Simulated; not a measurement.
## Calculated with an electronic-structure code: Cs2AgAuCl6, settings compared

Launch command:

```bash
dft run input.yaml --threads 1 --pin off --max-ram 2560MiB --backend cpu --events-out ev --progress --plain --runs-dir out
```

input.yaml:

```yaml
crystal:
  lattice:
    - [0.0, 5.263139, 5.263139]
    - [5.263139, 0.0, 5.263139]
    - [5.263139, 5.263139, 0.0]
  atoms:
    - { symbol: Cs, position: [0.25, 0.25, 0.25] }
    - { symbol: Cs, position: [0.75, 0.75, 0.75] }
    - { symbol: Ag, position: [0.5, 0.5, 0.5] }
    - { symbol: Au, position: [0.0, 0.0, 0.0] }
    - { symbol: Cl, position: [0.76, 0.24, 0.24] }
    - { symbol: Cl, position: [0.24, 0.76, 0.24] }
    - { symbol: Cl, position: [0.24, 0.76, 0.76] }
    - { symbol: Cl, position: [0.76, 0.24, 0.76] }
    - { symbol: Cl, position: [0.24, 0.24, 0.76] }
    - { symbol: Cl, position: [0.76, 0.76, 0.24] }
  symmetry: { tolerance: 0.0003 }
kpoints:
  mp_grid: { grid: [3, 3, 3], shift: [0, 0, 0] }
magnetization:
  spin_polarized: false
scf:
  occupations: { method: fermi_dirac, width: 0.1472 }
hamiltonian:
  pseudopotentials: { kind: paw }
  xc: pbe
total_charge: -2
basis:
  ecutwfc: 420
output:
  forces: true
  stress: true
  eigenvalues: true
```

Origin of the cell: a database entry, scaled a little.

Output of this run (shortened):

```
SCF iter   1: F=—  HF=-38559.502851 eV  Δρ=4.79e-2  dr2=6.52e0
SCF iter   2: F=—  HF=-38557.717087 eV  Δρ=1.15e-2  dr2=2.35e-1
SCF iter   3: F=—  HF=-38557.695436 eV  Δρ=5.26e-3  dr2=5.89e-2
SCF iter   4: F=—  HF=-38557.700806 eV  Δρ=1.46e-3  dr2=8.21e-3
SCF iter   5: F=—  HF=-38557.700037 eV  Δρ=4.53e-4  dr2=8.40e-4
SCF iter   6: F=—  HF=-38557.700493 eV  Δρ=1.25e-4  dr2=4.57e-5
SCF iter   7: F=—  HF=-38557.700430 eV  Δρ=2.96e-5  dr2=3.08e-6
SCF iter   8: F=—  HF=-38557.700434 eV  Δρ=7.59e-6  dr2=2.10e-7
SCF iter   9: F=-38557.700434 eV  HF=-38557.700434 eV  Δρ=1.62e-6  dr2=1.54e-8
SCF 1 converged in 9 iterations: F = -38557.700434 eV  dr2 = 1.54e-8
SCF converged after 9 iterations
Free energy (F): -38557.700434 eV
Harris-Foulkes:  -38557.700434 eV  (|F-HF|=1.26e-8)
Internal energy: -38557.665094 eV  (E = F + TS)
E sigma→0 (E₀):  -38557.682764 eV
Entropy (-TS):   -0.035341 eV (-3.534 meV/atom)
Fermi energy:    7.019419 eV
--- Per-component energies (eV) ---
  E_band       = -1007.849562
  E_kinetic    = 2415.881850
  E_local      = -9826.666467  (includes V_loc(G=0)·N_el)
  E_nonlocal   = 395.777200
  E_hartree    = 4165.577945
  E_xc         = -1422.419517
  E_vxc        = -1518.600185  (∫ρ·V_xc dr)
  E_paw        = -27704.934631  (= ΣΔE_a)
  E_vpaw       = -805.406918  (= ΣTr[D̂ρ^β])
  E_aug_tail   = 0.002293  (compensation charges beyond the density's cutoff)
  E_ewald      = -6580.883766
  E_smearing   = -0.035341  (= −TS)
  E_deformation_potential = -23.173457  (in the stress; not in F)
  Σ components = -38557.700434   (vs F -38557.700434, Δ=0.00e0)
--- Forces (eV/Å), atoms counted from 1 ---
  atom   1  Cs    -0.000000     0.000000     0.000000
  atom   2  Cs    -0.000000     0.000000     0.000000
[… 3 lines left out …]
  atom   6  Cl    -0.000000     1.233327    -0.000000
  atom   7  Cl    -1.233327    -0.000000     0.000000
  atom   8  Cl     0.000000    -1.233327     0.000000
  atom   9  Cl    -0.000000    -0.000000     1.233327
  atom  10  Cl    -0.000000    -0.000000    -1.233327
  max |Σ_I F_I| component: 8.88e-16 eV/Å
--- Stress (GPa, compression-positive) ---
        2.190778       0.000000       0.000000
       -0.000000       2.190778      -0.000000
       -0.000000      -0.000000       2.190778
  P = ⅓ Tr σ = 2.1908 GPa (21.908 kbar)
```

The same input was run again with these changes:

1. `kpoints.mp_grid.grid` [3, 3, 3] → [1, 1, 1]; `hamiltonian.hubbard` default → { sites: [{ species: Ag, l: d, u_eff: 3.0 }], double_counting: fll }; typed moments: none
2. `basis.ecutwfc` 420 → "44.1 Ry"; `total_charge` -2 → -3
3. `scf.convergence.dr2_threshold` default → 1.0e-06
4. `hamiltonian.pseudopotentials` { kind: paw } → { kind: paw, source: jth }; `kpoints.mp_grid.grid` [3, 3, 3] → [2, 2, 2]; `basis.ecutwfc` 420 → "800 eV"

```
 run        end  SCF iterations  P (GPa)  max force component (eV/Å)  gap on mesh (eV)  moment (μB)  ΔE(σ→0) (meV/atom)
base  converged               9        –                       1.233                 –            –                   0
   1  converged              16        –                       1.056                 –            –                   –
   2  converged              10        –                       1.304                 –            –                   –
   3  converged               8        –                       1.233                 –            –                0.00
   4  converged              11        –                       1.256                 –            –                   –
```

Energies are compared only where functional, datasets, charge and starting cell are the same.

Not properties of the system: run 1 (too coarse or loose: `kpoints.mp_grid.grid` = [1, 1, 1]), run 4 (too coarse or loose: `kpoints.mp_grid.grid` = [2, 2, 2]).

Caveats of the base run: charged cell with a uniform background, whose pressure depends on convention; no spin-orbit coupling, though heavy elements are present; the k mesh is coarse if the cell is a metal.

Run 2: no moments, though an odd count or open d shells may carry them.
Run 3: the SCF threshold is loose for forces.
Run 4: the cutoff lies below the datasets' advice.

Time of the base run: 7.1 s of wall time on 1 CPU thread(s) of a shared host, from the program's own first density.
